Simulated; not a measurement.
# Two runs on YAu

The cell is COD entry 1510318, as deposited and not checked against the literature; nothing was relaxed.

First run: DFT, LDA, PAW with the program's default frozen-core files, scalar-relativistic.

Command: `dft run input.yaml --threads 1 --pin off --max-ram 2048MiB --backend cpu --events-out ev --progress --plain --runs-dir out` The run took 5.8 s on 1 thread of Arm Neoverse V1, on a shared host, peak memory 0.4 GiB.

```yaml
crystal:
  lattice:
    - [3.559, 0.0, 0.0]
    - [0.0, 3.559, 0.0]
    - [0.0, 0.0, 3.559]
  atoms:
    - { symbol: "Y", position: [0.5, 0.5, 0.5] }
    - { symbol: Au, position: [0.0, 0.0, 0.0] }
kpoints:
  mp_grid: { grid: [10, 10, 10] }
  band_path:
    path:
      - [0.0, 0.0, 0.0]
      - [0.0, 0.5, 0.0]
      - [0.5, 0.5, 0.0]
      - [0.0, 0.0, 0.0]
      - [0.5, 0.5, 0.5]
      - [0.0, 0.5, 0.0]
      - [0.5, 0.5, 0.5]
      - [0.5, 0.5, 0.0]
    npoints: 5
scf:
  occupations: { method: fermi_dirac, width: 0.05 }
hamiltonian:
  xc: lda
  pseudopotentials: { kind: paw }
output:
  forces: true
  stress: true
  eigenvalues: true
  efg: { contact_densities: true }
  write_density: true
  write_potential: true
  elf: true
  volumetric_format: npy
```

Result: converged; pressure -3.44 GPa; no gap on the k mesh; 6 SCF iterations.

Spin–orbit coupling is left out, though it moves levels of the heavy atoms by tenths of an eV or more.

The input is then changed:

```diff
@@ -8,5 +8,5 @@
     - { symbol: Au, position: [0.0, 0.0, 0.0] }
 kpoints:
-  mp_grid: { grid: [10, 10, 10] }
+  mp_grid: { grid: [10, 10, 10], shift: [0.5, 0.5, 0.5] }
   band_path:
     path:
@@ -23,5 +23,5 @@
   occupations: { method: fermi_dirac, width: 0.05 }
 hamiltonian:
-  xc: lda
+  xc: r2scan
   pseudopotentials: { kind: paw }
 output:
@@ -30,7 +30,3 @@
   eigenvalues: true
   efg: { contact_densities: true }
-  write_density: true
-  write_potential: true
-  elf: true
-  volumetric_format: npy
```

Q: Predict the outcome of the changed run.

A: It converged; pressure 2.17 GPa; no gap on the k mesh; 7 SCF iterations.
